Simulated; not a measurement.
## Calculated 25Mg nuclear quadrupole resonance for MgH₂SeO₅

Cell: a Materials Project structure (computed, not necessarily an observed phase), atoms as given.

```cif
data_MgH2SeO5
_symmetry_space_group_name_H-M 'C2/c'
_symmetry_Int_Tables_number 15
_cell_length_a 7.0391
_cell_length_b 8.2413
_cell_length_c 7.7828
_cell_angle_alpha 90.000
_cell_angle_beta 116.164
_cell_angle_gamma 90.000
loop_
_atom_site_label
_atom_site_type_symbol
_atom_site_symmetry_multiplicity
_atom_site_Wyckoff_symbol
_atom_site_fract_x
_atom_site_fract_y
_atom_site_fract_z
Mg Mg 4 d 0.2500 0.7500 0.0000
H H 8 f 0.0826 0.0504 0.2041
Se Se 4 e 0.5000 0.9154 0.7500
O9 O 8 f 0.5192 0.8009 0.5833
O13 O 8 f 0.7173 0.0328 0.8491
O17 O 4 e 0.5000 0.3772 0.7500
```

One atom of each set is listed; the run and its k-mesh use a cell of 18 atoms with edges of 5.42, 5.42, 7.78 Å.

Computed with an electronic-structure code: DFT, r2SCAN, plane waves and PAW, scalar-relativistic, 500 eV cutoff, Γ-centred 5×5×3 k-points, Fermi–Dirac smearing 0.02 eV.

25Mg: I = 5/2, Q = 199.4 mb (year-2017 value). Static lattice, zero field.

Task: At which frequencies do the 25Mg NQR lines lie?

Result: For I = 5/2 and η = 0 the lines are 3|C_Q|/20 and twice that; η pulls their ratio below 2.

```csv
site,atoms,V_zz (10²¹ V/m²),C_Q (MHz),η,line frequencies (MHz)
Mg,2,1.35,6.50,0.49,"1.20, 1.87"
```

At this cell the r2SCAN pressure is -6 GPa, so with r2SCAN the cell would shrink if it were relaxed. The entry's cell may itself be off. The largest force is 0.9 eV/Å, so the atoms aren't at the calculated equilibrium and relaxing them would move these values.

The run behind this (18 atoms in its input) needed 76 s (wall time) on one thread of Arm Neoverse V1. The command was `dft run input.yaml --threads 1 --pin off --max-ram 2560MiB --backend cpu --events-out ev --progress --plain --runs-dir out`. The host was shared, and the program was a development build.
